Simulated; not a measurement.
**NbW: the effect of target pressure**

Crystal: NbW.

```
CELL_PARAMETERS angstrom
1.61743 -2.27363 0.00000
1.61743 2.27363 0.00000
0.00000 0.00000 4.59849
ATOMIC_POSITIONS crystal
W 0.50000 0.50000 0.50000
Nb 0.00000 0.00000 0.00000
```

The cell comes from a database or a generator and needn't be the stable form of this composition.

Alike in all runs:

| Item | Value |
| --- | --- |
| Program | unnamed code |
| Task | relaxation of cell and atoms |
| Functional | PBEsol |
| Potentials or basis | all-electron LAPW, scalar-relativistic |
| Basis error allowed | 0.001 eV/atom |
| k mesh | 10 × 10 × 6 |
| Occupations | fermi-dirac, width 0.05 eV |
| Spin | no spin polarisation |

Each run relaxes the cell or the atoms first.

```csv
target pressure,relaxed volume (Å³/atom)
0 GPa,16.43
5 GPa,16.12
10 GPa,?
20 GPa,15.33
30 GPa,14.89
```

Q: What does the run with target pressure 10 GPa give?

A: Relaxed volume 15.83 Å³/atom.

Worked out: In Murnaghan's law V^(-B') rises as a straight line in P. The other rows fit best with B' = 3.6, V0 = 16.43 Å³/atom and B0 = 254 GPa, which gives 15.84 Å³/atom at 10 GPa, against the run's 15.83.

Run times: 5 timed runs behind this (PBEsol cell relaxation; inputs of 2 atoms) took 7.2 to 8.2 min of wall time each (median 7.4 min), on one thread of Intel Xeon at 2.5 GHz (Skylake/Cascade Lake). The hosts were shared, so the times are rough. The program was a development build.
